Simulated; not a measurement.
A run of the program:

Contents of input.yaml:

```yaml
crystal:
  lattice:
    - [1.8251794314, 1.053767836, 9.9444565052]
    - [-1.8251794314, 1.053767836, 9.9444565052]
    - [0.0, -2.107535672, 9.9444565052]
  atoms:
    - { symbol: Te, position: [0.77174725, 0.77174725, 0.77174725] }
    - { symbol: Te, position: [0.22825275, 0.22825275, 0.22825275] }
    - { symbol: Ti, position: [0.37783737, 0.37783737, 0.37783737] }
    - { symbol: Ti, position: [0.62216263, 0.62216263, 0.62216263] }
    - { symbol: P, position: [0.0, 0.0, 0.0] }
hamiltonian:
  xc: pbesol
  pseudopotentials: { kind: paw }
  hubbard: { sites: [{ species: Ti, l: d, u_eff: 2.0 }] }
kpoints:
  mp_grid: { grid: [6, 6, 6] }
scf:
  occupations: { method: fermi_dirac, width: 0.05 }
output:
  forces: true
  stress: true
  eigenvalues: true
  write_density: true
  write_potential: true
  elf: true
  volumetric_format: npy
```

Potentials or basis: built-in PAW.

Command:

```bash
$ dft run input.yaml --threads 2 --pin off --max-ram 5632MiB --backend cpu --events-out ev --progress --plain --runs-dir out
```

Hardware: 2 threads of Arm Neoverse V1, on a shared host.

Problem. Estimate the wall time of this run.

Solution. Wall time 10 s on 2 threads of Arm Neoverse V1, on a shared host, peak memory 0.56 GiB. Counts: scf iterations 10, plane waves 2205, k points 32, bands 37.
